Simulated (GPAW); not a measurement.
Here is a GPAW 26.7.0 calculation.

File run.py:

```python
from ase import Atoms
from ase.eos import EquationOfState
from ase.io import Trajectory
from ase.units import GPa
from gpaw import GPAW, PW

atoms = Atoms(['Au', 'Au'],
              cell=[[2.9, 0.0, 0.0],
                    [-1.45, 2.511473671, 0.0],
                    [0.0, 0.0, 4.88]],
              scaled_positions=[[0.6666666667, 0.3333333333, 0.25],
                                [0.3333333333, 0.6666666667, 0.75]],
              pbc=True)

traj = Trajectory('eos.traj', 'w')
volumes, energies = [], []
for x in [0.94, 0.96, 0.98, 1.0, 1.02, 1.04, 1.06]:
    a = atoms.copy()
    a.set_cell(atoms.cell * x**(1 / 3), scale_atoms=True)
    calc = GPAW(mode=PW(600),
                xc='MGGA_X_R2SCAN+MGGA_C_R2SCAN',
                kpts={'size': (9, 9, 5), 'gamma': True},
                occupations={'name': 'fermi-dirac', 'width': 0.05},
                nbands=23,
                convergence={'density': 1e-05, 'energy': 1e-05},
                maxiter=150,
                txt=f'eos-{x:.2f}.txt')
    a.calc = calc
    energies.append(a.get_potential_energy(force_consistent=True))
    volumes.append(a.get_volume())
    p = -a.get_stress()[:3].mean() / GPa
    calc.write(f'eos-{x:.2f}.gpw')
    traj.write(a)
    print(f'{x:.2f} {volumes[-1]:10.4f} A^3 {energies[-1]:14.6f} eV {p:9.3f} GPa', flush=True)

v0, e0, B = EquationOfState(volumes, energies, eos='birchmurnaghan').fit()
print(f'V0 = {v0:.4f} A^3, E0 = {e0:.6f} eV, B0 = {B / GPa:.2f} GPa')
```

Potentials or basis: GPAW PAW data sets (gpaw-data 1.2.1), pw.

Command:

```sh
$ OMP_NUM_THREADS=1 python run.py
```

Problem. Predict the equilibrium volume.

Solution. 17.83 Å³/atom (rough: see the caveat).

Problem. What does it give for the bulk modulus at fixed shape and positions?

Solution. 154 GPa (rough).

Energy against volume, from the lowest point:
| volume (Å³/atom) | energy (meV/atom) |
| --- | --- |
| 16.705 | 39.84 |
| 17.060 | 17.70 |
| 17.416 | 4.82 |
| 17.771 | 0.00 |
| 18.127 | 2.19 |
| 18.482 | 10.47 |
| 18.837 | 23.99 |

Caveat: with these Cu and Au data sets, volumes or pressures lay over 1.5 % or 2 GPa off other programs in two to four cells of ten; the cell was scaled at fixed shape and fractional positions, which overstates the stiffness of a crystal with free parameters, most of all of layers and chains; the PAW data sets were made with another functional, which shifts forces and pressure a little. Spin-orbit coupling is left out, which matters for the levels of Au.

Time and hardware: the r2SCAN equation of state behind this (2 atoms in its input) took 13 min of wall time on one thread of Arm Neoverse V1. The host was shared with other jobs, which can slow a run.
